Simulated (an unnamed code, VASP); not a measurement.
This is a calculation of CdS for VASP 6.6.1.

File INCAR:

```
SYSTEM = CdS
  PREC = Accurate
  ENCUT = 600
  EDIFF = 1E-6
  ISMEAR = -1
  SIGMA = 0.05
  LREAL = .False.
  LASPH = .True.
  NELM = 80
  ALGO = Normal
  ISIF = 3
  LWAVE = .False.
  LCHARG = .False.
  GGA = RE
  IVDW = 12
  IBRION = 2
  NSW = 60
  EDIFFG = -0.01
```

File KPOINTS:

```
Automatic mesh
0
Gamma
  8 8 8
  0 0 0
```

POSCAR

```
CdS
1.0
    0.0000000000      2.7532440000      2.7532440000
    2.7532440000      0.0000000000      2.7532440000
    2.7532440000      2.7532440000      0.0000000000
Cd S
1 1
Direct
    0.0000000000      0.0000000000      0.0000000000
    0.5000000000      0.5000000000      0.5000000000
```

Potentials or basis: VASP PAW PBE potentials, release 64 (Cd, S).

The run is started by

```console
$ cat potpaw_PBE.64/Cd/POTCAR potpaw_PBE.64/S/POTCAR > POTCAR
$ mpirun -np 1 vasp_std > vasp.out
```

**Question.** Translate it to the unnamed code. Potentials there: unnamed-code PAW.

**Answer.** As run (the cutoff follows the program's own potentials):

Contents of input.yaml:

```yaml
crystal:
  lattice:
    - [0.0, 2.753244, 2.753244]
    - [2.753244, 0.0, 2.753244]
    - [2.753244, 2.753244, 0.0]
  atoms:
    - { symbol: Cd, position: [0.0, 0.0, 0.0] }
    - { symbol: S, position: [0.5, 0.5, 0.5] }
hamiltonian:
  xc: revpbe
  pseudopotentials: { kind: paw }
  dispersion: d3bj
kpoints:
  mp_grid: { grid: [8, 8, 8] }
scf:
  occupations: { method: fermi_dirac, width: 0.05 }
output:
  forces: true
  stress: true
  eigenvalues: true
relax:
  f_tol: 0.01
  max_steps: 40
  cell: { stress_tol: 0.05 }
```

Potentials or basis: unnamed-code PAW.

The run is started by

```bash
$ dft run input.yaml --threads 2 --pin off --max-ram 5632MiB --backend cpu --events-out ev --progress --plain --runs-dir out
```

Both were run:

|  | VASP | unnamed code | unnamed code less VASP |
| --- | --- | --- | --- |
| gap on the k mesh at the Fermi level, each at its own relaxed structure (eV) | 0.34 | 0.34 | +0.008 |
| relaxed volume (Å³/atom) | 19.75 | 19.65 | -0.097 |
| relaxed cell length with the largest relative difference (Å) | 3.823 | 3.816 | -0.0063 |
| energy change over the relaxation (meV/atom) | -15 | -17 | -2.7 |

The two sets of potentials don't hold the same shells in valence.

Caveats: the PAW data sets were made with another functional, which shifts forces and pressure a little (VASP); the plane-wave basis is chosen anew once the cell has moved, so the energies of steps on either side of that aren't comparable (unnamed code); the PAW data sets come from PBE, with cores solved anew for the run's functional, which leaves a small shift of forces and pressure (unnamed code).

Cost of the runs:

|  | VASP | unnamed code |
| --- | --- | --- |
| wall time | not given | 3.8 s |
| run on | 1 core | 2 threads |
| processor | Intel Xeon Platinum 8488C (Sapphire Rapids) | Arm Neoverse V1 |
| launch command | `mpirun -np 1 vasp_std > vasp.out` | `dft run input.yaml --threads 2 --pin off --max-ram 5632MiB --backend cpu --events-out ev --progress --plain --runs-dir out` |

Each run was timed once on a shared host, so it is rough. The unnamed code's time covers its whole relaxation, of 5 steps. The unnamed code was a development build.
